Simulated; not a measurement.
C2F4 on a (001) slab of WS$_{2}$ (R3m (No. 160)), 3 planes, outer planes S (top) and S (bottom), 1 a cell of 77.7 Å², relaxed and still whole (its atoms last):

```xyz
33
Lattice="9.4716 0.0000 0.0000 -4.7358 8.2027 0.0000 0.0000 0.0000 23.8474" Properties=species:S:1:pos:R:3 pbc="T T T"
S     3.1572    1.8228    8.0000
S     1.5786    4.5570    8.0000
S     0.0000    7.2912    8.0000
S     6.3144    1.8228    8.0000
S     4.7358    4.5570    8.0000
S     3.1572    7.2912    8.0000
S     0.0000    1.8228    8.0000
S    -1.5786    4.5570    8.0000
S    -3.1572    7.2912    8.0000
W     1.5780    0.9113    9.5766
W    -0.0001    3.6456    9.5776
W    -1.5788    6.3795    9.5767
W     4.7359    0.9116    9.5762
W     3.1573    3.6464    9.5765
W     1.5791    6.3795    9.5768
W     7.8934    0.9112    9.5774
W     6.3142    3.6459    9.5774
W     4.7356    6.3797    9.5774
S     3.1564    1.8239   11.1500
S     1.5789    4.5570   11.1547
S     0.0004    7.2906   11.1510
S     6.3149    1.8230   11.1532
S     4.7355    4.5569   11.1551
S     3.1569    7.2912   11.1550
S     0.0004    1.8226   11.1551
S    -1.5788    4.5574   11.1550
S    -3.1572    7.2913   11.1533
F     4.5909    2.1487   14.3254
C     4.5147    0.8248   14.3280
F     5.7000    0.2303   14.3405
C     3.3605    0.1573   14.3256
F     3.2841   -1.1665   14.3355
F     2.1751    0.7517   14.3206
```

The calculation used an electronic-structure code, DFT PBE+D3(BJ), scalar-relativistic, plane waves, PAW. Cutoff 420 eV; k points 2×2×1 on the computed 33-atom cell (Γ-centred); Gaussian smearing, width 0.05 eV; no spin polarisation. The cell repeats along c with a dipole correction in the vacuum.

It binds with 0.29 eV a molecule against the clean slab and the free molecule (no zero-point or thermal terms); its shortest contact is F–S 3.49 Å. Take first-order desorption with no barrier to adsorption, no reaction on the face and an assumed prefactor of 10^13 s⁻¹.

(1) How long does a molecule stay at 300 K?

(2) Where does its peak lie in a desorption experiment heated at 5 K/s?

(3) Is this physisorption or chemisorption?

Answers

(1) τ = ν⁻¹·exp(E/k_BT) with k_BT = 0.0259 eV: E/k_BT = 11.2, so τ ≈ 7×10^-9 s. At about one hit a site a second (10⁻⁶ mbar) the coverage is near τ × 1 s⁻¹, so a layer needs roughly 1×10^2 mbar.

(2) The peak obeys E/(k_B·T_p²) = (ν/β)·exp(−E/k_BT_p). Solving gives T_p ≈ 113 K (E/k_BT_p = 29.7). An error of 0.1 eV in E moves it by about 39 K, and larger molecules have larger prefactors, which lowers it.

(3) The tightest contact, C–S 3.59 Å, is 1.98 times the sum of covalent radii, and deformation and lateral interaction add up to +0.01 eV; about 0.01 e cross the plane between them. This is physisorption.

The reference crystal is a form of WS2, which isn't its usual structure.

Wall times, where recorded: PBE+D3(BJ) single point (3 runs, 6 to 33 atoms), 2 to 9.9 s each on 4 threads; PBE+D3(BJ) cell relaxation (3 atoms), 29 s on one thread; PBE+D3(BJ) relaxation (4 runs, 6 to 33 atoms), 26 s to 7.5 min each on 4 threads. They ran on various AMD EPYC, Arm Neoverse and Intel Xeon processors. Launch command of the longest: `dft run input.yaml --threads 4 --pin off --max-ram 10240MiB --backend cpu --events-out ev --progress --plain --runs-dir out`. Each time covers all that its run computed. The hosts were shared, and the program was a development build.
